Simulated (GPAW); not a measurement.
Runs of GPAW 26.7.0 on SrFeO3. Symmetry: Pm-3m, No. 221, cubic system. The conventional cell has a = 3.829 Å, b = 3.829 Å, c = 3.829 Å, α = 90.00°, β = 90.00°, γ = 90.00°. Around Sr (site symmetry m-3m) lie 12 O at 2.71 Å. Around Fe (site symmetry m-3m) lie 6 O at 1.91 Å. O (site symmetry 4/mmm) is surrounded by 2 Fe at 1.91 Å. The cell is a database's computed one.

```tsv
task	level	potentials or basis	spin	k mesh	band path	band points	data set	spin axis theta (degrees)	spin axis phi (degrees)	pressure (GPa)	moment (μB)
single point	PBE	GPAW PAW data sets (gpaw-data 1.2.1), pw	collinear, ferromagnetic start	7 × 7 × 7	-	-	-	-	-	3.2	3.32
band structure	PBE	JTH PAW 2.0, PBE, pw	collinear, ferromagnetic start	5 × 5 × 5	GXMGRX,MR	80	Fe jth, O jth, Sr jth	-	-	(b)	3.10
band structure	PBE	GPAW PAW data sets (gpaw-data 1.2.1), pw	collinear, ferromagnetic start, SOC	5 × 5 × 5	GXMGRX,MR	80	-	54.7	45	(a)	3.10
band structure	PBEsol	PAW data sets generated in the run's folder for this functional, pw	collinear, ferromagnetic start, SOC	5 × 5 × 5	GXMGRX,MR	80	-	90	45	-4.7	3.10
```

Alike in all rows: cell as given; cutoff (eV) 800; smearing fermi-dirac 0.05 eV.

Fill in the values left out.

(a) 2.4; (b) -0.5.

Caveats: a cell with one magnetic atom can't hold antiferromagnetic order, which such compounds often take; spin-orbit coupling was added after a scalar SCF, so levels and gaps hold it while energy, forces, pressure and moments don't (some runs); the program truncates these outside data sets (some runs).

The runs don't all hold the same shells in valence.

Wall-clock times with 5 atoms in the input: PBE single point, 68 s; PBE band structure (2 runs), 2.8 to 3 min each; PBEsol band structure, 3.1 min. They ran on one thread of Arm Neoverse V2. Each time covers all that its run computed. The hosts were shared, so the times are rough.
